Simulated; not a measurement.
**Nb3SnMo3Si: a fit and a missing row**

Nb3SnMo3Si, R3, a = 7.226 Å, c = 8.863 Å. The structure is a Materials Project entry; whether it is the stable form wasn't checked. The program: PBE, PAW, 420 eV, Γ-centred 6×6×6 mesh on 8 atoms, Gaussian smearing 0.10 eV; no spin polarisation. Shape and atoms are relaxed at each volume; pressure is positive in compression.

| V (Å³/atom) | P (GPa) |
| --- | --- |
| 14.694 | 33.58 |
| 15.195 | 23.09 |
| 15.696 | 14.15 |
| 16.197 | 6.52 |
| 16.698 | 0.00 |
| 17.199 | -5.57 |
| 17.700 | -10.31 |
| 18.367 | ? |

Take V0 = 16.698 Å³/atom, fit the third-order Birch–Murnaghan form to the other rows, and predict the missing pressure.

With the Eulerian strain f = ½[(V0/V)^(2/3) − 1] and y = P/[3f(1 + 2f)^(5/2)], the form is the line y = B0 + 1.5 B0 (B0′ − 4) f. Rows (f, y): 0.04449, 203.3; 0.03245, 202.7; 0.02106, 202.0; 0.01026, 201.3; -0.00976, 199.8; -0.01905, 198.8. Means f = 0.01324, y = 201.32; Σ(Δf)² = 0.002987, ΣΔfΔy = 0.2101; the slope is their ratio. y = 200.4 + 70.33 f GPa, so B0 = 200.4 GPa and B0′ = 4 + 2 × (70.33)/(3 × 200.4) = 4.23. At V = 18.367, f = -0.03077, y = 198.24 and P = -15.61 GPa. The run gave -15.56 GPa, so the fit is 0.05 GPa too low, a small miss on the scale of the series. The form still works here, 22 % of the fitted range beyond its end.

Cost: 8 runs of about 43 core-minutes in all, on AMD EPYC (Zen 3) (shared hosts).